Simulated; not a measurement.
## From the elastic tensor of ScAs at 11 GPa (stress–strain coefficients) to moduli and sound speeds

All numbers below come from an electronic-structure code, DFT LDA, scalar-relativistic, plane waves, PAW. Plane waves to 420 eV; Γ-centred k mesh 14×14×14; Fermi-Dirac smearing of 0.15 eV. No spin polarisation.

The structure is cubic, space group Fm-3m (No. 225). The conventional cell has a = 5.191 Å, b = 5.191 Å, c = 5.191 Å, α = 90.00°, β = 90.00°, γ = 90.00°. Around Sc (site symmetry m-3m) lie 6 As at 2.60 Å. Around As (site symmetry m-3m) lie 6 Sc at 2.60 Å.

In a metal, frequencies and elastic constants depend on the k mesh and the smearing, soft modes and shear constants most. Other phases may be more stable at this pressure.

Relaxed-ion constants (GPa, on the Cartesian axes of the calculation):
C11 = 334.8, C12 = 43.1, C13 = 43.1, C22 = 334.8, C23 = 43.1, C33 = 334.8, C44 = 41.8, C55 = 41.8, C66 = 41.8 GPa; the others vanish.

Density 5.691 g/cm³; 2 atoms in 34.98 Å³.

The values that follow are for a polycrystal of randomly turned grains, by Hill's mean where one number stands. In a crystal this anisotropic the Voigt and Reuss bounds lie far apart, so Hill's mean and the sound speeds and Debye temperature from it are rough.

With S = C⁻¹: B_V = (C11+C22+C33+2(C12+C13+C23))/9, G_V = (C11+C22+C33−C12−C13−C23+3(C44+C55+C66))/15, 1/B_R = S11+S22+S33+2(S12+S13+S23), 15/G_R = 4(S11+S22+S33−S12−S13−S23)+3(S44+S55+S66); Hill is their mean. Then v_l = √((B+4G/3)/ρ), v_t = √(G/ρ), v_m = [(2/v_t³+1/v_l³)/3]^(−1/3) and Θ = (ħ/k_B)·v_m·(6π²n/V)^(1/3) for n atoms in the volume V; E = 9BG/(3B+G), ν = (3B−2G)/(2(3B+G)) and A^U = 5G_V/G_R + B_V/B_R − 6.

```
Bulk modulus, Voigt / Reuss / Hill          : 140.3 / 140.3 / 140.3 GPa
Shear modulus, Voigt / Reuss / Hill         : 83.4 / 58.5 / 71.0 GPa
Young's modulus                             : 182 GPa
Poisson ratio                               : 0.284
Pugh ratio B/G                              : 1.98
Universal anisotropy index                  : 2.13
Longitudinal and transverse sound speeds    : 6424 and 3531 m/s
Debye temperature from the mean sound speed : 451 K
```

Time and hardware: the LDA elastic-constant run behind this (2 atoms in its input) took 3.5 min (wall time) on one thread (processor not recorded). Command: `dft run input.yaml --threads 1 --pin off --max-ram 1228MiB --backend cpu --events-out ev --progress --plain --runs-dir out`. The program was a development build.
